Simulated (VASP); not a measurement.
Set up this calculation in VASP 6.6.1, as the native input.

```
Task                   : optical spectrum
Functional             : PBE
Potentials or basis    : VASP PAW PBE potentials, release 64 (Te, Pd)
Cutoff                 : 520 eV
k mesh                 : 15 × 15 × 11
Occupations            : gaussian, width 0.05 eV
Spin                   : no spin polarisation
Further INCAR settings : ALGO = Normal; EDIFF = 1e-06; NBANDS = 35
```

The structure of Te2Pd (Merenskyite) lies in POSCAR:

```
Te2Pd                                   
1.0
    4.0477359319      0.0000000000     -0.0000000000
   -2.0238679660      3.5054421449      0.0000000000
   -0.0000000000      0.0000000000      5.0348223627
  Te              Pd            
     2     1
Direct
     0.3333333332999970    0.6666666667000030    0.2724304229398862
     0.6666666667000030    0.3333333332999970    0.7275695770601138
     1.0000000000000000    0.0000000000000000    0.0000000000000000
```

These files were run (other wordings do the same):

INCAR

```
SYSTEM = Te2Pd
ALGO = Normal ; CSHIFT = 0.05
EDIFF = 1E-6 ; ENCUT = 520
GGA = PE ; ISIF = 2
ISMEAR = 0 ; KPAR = 4
LASPH = .TRUE. ; LCHARG = .FALSE.
LOPTICS = .TRUE. ; LREAL = .FALSE.
LWAVE = .FALSE. ; NBANDS = 35
NEDOS = 3000 ; NELM = 80
PREC = Accurate ; SIGMA = 0.05
WPLASMAI = 0
```

KPOINTS

```
k-points
0
G
  15 15 11
  0 0 0
```

Potentials or basis: VASP PAW PBE potentials, release 64 (Te, Pd).

Launch:

```console
$ cat potpaw_PBE.64/Te/POTCAR potpaw_PBE.64/Pd/POTCAR > POTCAR
$ mpirun -np 4 vasp_std > vasp.out
```

It gave:

- Pressure: 3.7 GPa
- Largest force: 0.015 eV/Å
- Band gap on the k mesh: none (metal or under the smearing width)

Caveat: independent-particle spectra lack excitons; the intraband (Drude) part of a metal's response may be missing; the cell's inner coordinates are idealised or old, which leaves forces on the atoms.

Wall time 2.9 min on 4 MPI ranks on Intel(R) Xeon(R) Platinum 8488C (Sapphire Rapids), on a shared host, peak memory 1.1 GiB a rank.
